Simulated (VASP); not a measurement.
Crystal: TaF3.

```
Ta F
1.0
     3.90120    0.00000    0.00000
     0.00000    3.90120    0.00000
     0.00000    0.00000    3.90120
Ta F
1 3
Direct
  0.00000 0.00000 0.00000
  0.00000 0.00000 0.50000
  0.00000 0.50000 0.00000
  0.50000 0.00000 0.00000
```

* Program: VASP 6.6.1
* Task: relaxation of cell and atoms
* Functional: PW91
* Potentials or basis: VASP PAW PBE potentials, release 64 (Ta_pv, F)
* Cutoff: 600 eV
* k mesh: 5 × 5 × 5
* Occupations: fermi-dirac, width 0.05 eV
* Spin: no spin polarisation

At the start: pressure 26.3 GPa; volume 14.84 Å³/atom.

Problem. Where does the relaxation end?

Solution. Over 4 steps the energy falls by 189.8 meV/atom and the volume is 17.55 Å³/atom (+18.2 %); space group Pm-3m (No. 221, to 0.05 Å).

The path:
```tsv
step	energy change (eV)	largest force (eV/Å)	pressure (GPa)	volume (Å³)
1	0.0000	0.0000	26.33	59.37
2	-0.1801	0.0000	-12.70	82.90
3	-0.7589	0.0000	-0.39	70.44
4	-0.7593	0.0000	-0.04	70.21
```

Final structure:
```
CELL_PARAMETERS angstrom
4.12533 0.00000 0.00000
0.00000 4.12533 0.00000
0.00000 0.00000 4.12533
ATOMIC_POSITIONS crystal
Ta 0.00000 0.00000 0.00000
F 0.00000 0.00000 0.50000
F 0.00000 0.50000 0.00000
F 0.50000 0.00000 0.00000
```

Caveat: the volume moved by over 15 % at a fixed basis, so the end points are rough; the PAW data sets were made with another functional, which shifts forces and pressure a little.

Cost: the PW91 cell relaxation behind this (4 atoms in its input) took 25 s of wall time on one MPI rank of AMD EPYC 9R45 (Zen 5). The command was `mpirun -np 1 vasp_std > vasp.out`. The host was shared, so the time is rough.
